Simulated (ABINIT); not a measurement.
Al2O3:

```
CELL_PARAMETERS angstrom
3.01748 0.00000 0.00000
-1.50874 2.61322 0.00000
0.00000 0.00000 7.57464
ATOMIC_POSITIONS crystal
Al 0.00000 0.00000 0.72205
Al 0.00000 0.00000 0.27795
O 0.00000 0.00000 0.50000
O 0.66667 0.33333 0.80055
O 0.33333 0.66667 0.19945
```

Measurements of this composition are mostly on another form, of space group No. 167.

| Quantity | Value |
| --- | --- |
| Program | ABINIT 10.8.3 (patched build) |
| Task | single point |
| Functional | PBE |
| Potentials or basis | JTH PAW PBE v2.0 |
| Cutoff | 626 eV |
| k mesh | 10 × 10 × 4 |
| Occupations | fermi-dirac, width 0.05 eV |
| Spin | no spin polarisation |

On this cell: pressure 0.0 GPa; largest force 0.060 eV/Å; band gap on the k mesh 2.28 eV, direct.

The same run follows on a disturbed copy (atoms moved at random, drawn with an rms of 0.05 Å):

```xyz
5
Lattice="3.0175 0.0000 0.0000 -1.5087 2.6132 0.0000 0.0000 0.0000 7.5746" Properties=species:S:1:pos:R:3 pbc="T T T"
Al    0.0032   -0.0005    5.4316
Al    0.0112    0.0254    2.1471
O     0.0096   -0.0160    3.7974
O     1.5753    0.8681    6.0711
O    -0.0134    1.7431    1.4867
```

Q: What changes?

A: The energy moves by +26.4 meV/atom; pressure 1.9 GPa; largest force 2.423 eV/Å; band gap on the k mesh 2.96 eV, direct.

Forces on the atoms (eV/Å):
```
Al   0.748 -0.109  2.302
Al  -0.244 -0.241 -1.937
O    0.026 -0.036 -0.663
O   -0.796  0.122 -0.604
O    0.266  0.265  0.902
```

Stress tensor (GPa, compression positive):
```
-2.65 -1.60 -2.07
-1.60 -2.31 -0.29
-2.07 -0.29 10.80
```

Caveats: the atomic spheres overlap.

A k mesh can miss the band edges.

Run times: of two timed runs behind this (PBE single point; inputs of 5 atoms), the shorter needed 86 s of wall time and the longer 5.1 min, on one thread of Arm Neoverse V1. Launch command: `abinit run.abi > log 2>&1`. The hosts were shared with other jobs, which can slow a run.
